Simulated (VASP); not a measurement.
Set up this calculation in VASP 6.6.1, as the native input.

```
Task                   : single point
Functional             : PBE
Dispersion             : D4
Potentials or basis    : VASP PAW PBE potentials, release 64 (Ru, Si)
Cutoff                 : 500 eV
k mesh                 : 7 × 7 × 7
Occupations            : gaussian, width 0.05 eV
Spin                   : spin-orbit coupling, no magnetisation
Further INCAR settings : ALGO = Normal; EDIFF = 1e-06
```

The structure of SiRu lies in POSCAR:

```
SiRu
1.0
    2.9161240700      0.0000000000      0.0000000000
    0.0000000000      2.9161240700      0.0000000000
    0.0000000000      0.0000000000      2.9161240700
Ru Si
1 1
Cartesian
   -0.0098827445      0.0086521401      0.0070336913
    1.4574613134      1.4537957455      1.4514774268
```

The cell comes from a database or a generator and needn't be the stable form of this composition.

The cell isn't the ideal one: atoms moved at random, drawn with an rms of 0.02 Å.

The input as run:

INCAR

```
ALGO = Normal
EDIFF = 1E-6
ENCUT = 500
GGA = PE
GGA_COMPAT = F
ISIF = 2
ISMEAR = 0
IVDW = 13
LASPH = T
LCHARG = T
LMAXMIX = 4
LORBIT = 11
LREAL = F
LSORBIT = T
LVHAR = T
LWAVE = F
MAGMOM = 0 0 0 0 0 0
NELM = 60
PREC = Accurate
SIGMA = 0.05
```

KPOINTS

```
k-points
0
Gamma
  7 7 7
```

Potentials or basis: VASP PAW PBE potentials, release 64 (Ru, Si).

Launch:

```bash
$ cat potpaw_PBE.64/Ru/POTCAR potpaw_PBE.64/Si/POTCAR > POTCAR
$ mpirun -np 1 vasp_ncl > vasp.out
```

It gave:

```yaml
Pressure: 0.3 GPa
Largest_force: 0.091 eV/Å
Valence_electrons_inside_the_program's_atomic_spheres: Ru 8.37; Si 1.58
Dispersion_energy_per_atom: -0.548 eV
```

It took 3 min on 1 thread of Intel(R) Xeon(R) Platinum 8559C (Emerald Rapids), with other jobs on the host, peak memory 0.37 GiB.
